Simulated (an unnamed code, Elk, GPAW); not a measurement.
**AlCu: programs and potentials compared**

```
CELL_PARAMETERS angstrom
2.99751 0.00000 0.00000
0.00000 2.99751 0.00000
0.00000 0.00000 2.99751
ATOMIC_POSITIONS crystal
Cu 0.50000 0.50000 0.50000
Al 0.00000 0.00000 0.00000
```

The cell comes from a database or a generator and needn't be the stable form of this composition.

Alike in all runs: task equation of state; functional PBEsol; k mesh 9 × 9 × 9; occupations fermi-dirac, width 0.05 eV; no spin polarisation; no spin-orbit coupling.

| program and potentials | plane-wave cutoff (eV) | notes | equilibrium volume (Å³/atom) | bulk modulus (GPa) |
| --- | --- | --- | --- | --- |
| GPAW, PAW data sets generated for this functional | 600 | this data set often lies off other programs | 13.04 | 124.6 |
| unnamed code, all-electron LAPW, scalar-relativistic | - | - | ? | ? |
| Elk, all-electron APW+lo, large basis | - | - | 12.93 | 126.6 |

Estimate from the other rows what the run with the unnamed code, all-electron LAPW, scalar-relativistic gave.

Equilibrium volume 12.93 Å³/atom; bulk modulus 126.7 GPa. The other rows, which needn't bracket it: equilibrium volume 12.93 to 13.04; bulk modulus 124.6 to 126.6.

Wall time with 2 atoms in the input: PBEsol equation of state in the unnamed code, 42 s on one thread of Arm Neoverse V2. Time covers all that its run computed. The hosts were shared, and the unnamed code was a development build.
